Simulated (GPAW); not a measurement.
Runs of GPAW 26.7.0 on V. The structure is cubic, space group Im-3m (No. 229). The conventional cell has a = 3.029 Å, b = 3.029 Å, c = 3.029 Å, α = 90.00°, β = 90.00°, γ = 90.00°. V (site symmetry m-3m) is surrounded by 8 V at 2.62 Å. 

| task | level | potentials or basis | cell | k mesh | smearing | eigensolver | band path | band points | optimizer | fmax | gap on the mesh (eV) | pressure (GPa) | moment (μB) |
| --- | --- | --- | --- | --- | --- | --- | --- | --- | --- | --- | --- | --- | --- |
| single point | RPBE | the program's PAW data sets (release 1.2.1) made for this functional, pw | as given | 12 × 12 × 12 | gaussian 0.1 eV | - | - | - | - | - | none | 0.3 | 0.00 |
| band structure | BLYP | PAW data sets generated in the run's folder for this functional, pw | as given | 10 × 10 × 10 | fermi-dirac 0.05 eV | davidson | GHNGPH,PN | 60 | - | - | - | 0.4 | 0.00 |
| relaxation of cell and atoms | BLYP+D3(BJ) | PAW data sets generated in the run's folder for this functional, pw | relaxed | 12 × 12 × 12 | fermi-dirac 0.05 eV | davidson | - | - | BFGS | 0.01 eV/Å | none | -0.1 | 0.00 |
| band structure | r4SCAN | GPAW PAW data sets (gpaw-data 1.2.1), pw | as given | 10 × 10 × 10 | fermi-dirac 0.05 eV | - | GHNGPH,PN | 60 | - | - | - | (b) | 0.00 |
| single point | PBE | GPAW PAW data sets (gpaw-data 1.2.1), pw | as given | 12 × 12 × 12 | gaussian 0.028 eV | - | - | - | - | - | none | (a) | 0.11 |

Alike in all rows: spin collinear, ferromagnetic start; cutoff (eV) 600.

Fill in the values left out.

(a) -4.2; (b) -6.9.

Caveats: each step starts from the last one's moments, so a moment once lost doesn't come back (some runs); the real-space grid changes only in steps as the cell moves (some runs); pairwise dispersion overbinds metals, which lowers pressure and volume (some runs); the PAW data sets were made with another functional, which shifts forces and pressure a little (some runs).

A k mesh can miss the band edges.

A gap of «none» marks a metal or a gap under the smearing width.

Not every run made on this cell is shown here.

Wall-clock times: BLYP band structure, 27 s; RPBE single point, 29 s; PBE single point, 30 s; BLYP+D3(BJ) cell relaxation, 61 s; r4SCAN band structure, 4.4 min. They ran on one thread of Arm Neoverse V1 or Intel Xeon Platinum 8488C (Sapphire Rapids). The times give a sense of scale, and aren't a controlled comparison. The hosts were shared, so the times are rough.
